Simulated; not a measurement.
# ZrO2: experiment and calculation

**Measured values to compare with.**

From “The Role of Oxygen Vacancies in Phase Transition and the Optical Absorption Properties within Nanocrystalline ZrO2”, 2024, pmc:11173411, for a bulk crystal of ZrO2: band gap 5.83 eV (direct).

The results are compared with them further down.

Level of theory: DFT r2SCAN, scalar-relativistic, plane waves, PAW.

Settings: cutoff 500 eV, Γ-centred mesh 6×6×6 on the computed 12-atom cell, Gaussian smearing of 0.02 eV; no spin polarisation.

Relaxed structure, symmetry kept:

```
CELL_PARAMETERS angstrom
5.15430 0.00000 -0.01129
0.00000 5.22556 0.00000
-0.86021 0.00000 5.26165
ATOMIC_POSITIONS crystal
Zr 0.27612 0.04213 0.20973
Zr 0.72388 0.54213 0.29027
Zr 0.72388 0.95787 0.79027
Zr 0.27612 0.45787 0.70973
O 0.44968 0.75726 0.47779
O 0.55032 0.25726 0.02221
O 0.55032 0.24274 0.52221
O 0.44968 0.74274 0.97779
O 0.06878 0.33274 0.34476
O 0.93122 0.83274 0.15524
O 0.93122 0.66726 0.65524
O 0.06878 0.16726 0.84476
```

```
Space group                                                                                                                                 : P2_1/c (No. 14)
Volume per atom                                                                                                                             : 11.81 Å³
Formation energy from the elements' standard states (uncorrected)                                                                           : -3.746 eV/atom
Generalised Kohn–Sham band gap                                                                                                              : 4.16 eV, indirect from Γ to Y2
Löwdin character of the top 1 eV of the valence band                                                                                        : O 2p 93 %
Löwdin character of the lowest 1 eV of the conduction band                                                                                  : Zr 4d 86 %, O 2p 10 %
Electron masses at the edge by Cartesian direction of the standard setting (m_e; degenerate bands sorted by energy; no spin-orbit coupling) : x: 1.2; y: 1.1; z: 6.8
Hole masses at the edge by Cartesian direction of the standard setting (m_e; degenerate bands sorted by energy; no spin-orbit coupling)     : x: 12; y: 2.3; z: 1.7
```

Measured direct gap of ZrO2: 5.83 eV (direct; quoted in the paper above). This calculation gives 4.23 eV (-1.60 eV). Kohn–Sham gaps of semilocal functionals fall short of measured ones as a rule; spin-orbit coupling, left out here, would usually lower the calculated gap of a compound with heavy elements. Lattice constants aren't compared, since papers order the axes of such cells in different ways.

Cost: 3 runs of about 12 core-minutes in all, on Arm Neoverse V2 (shared hosts).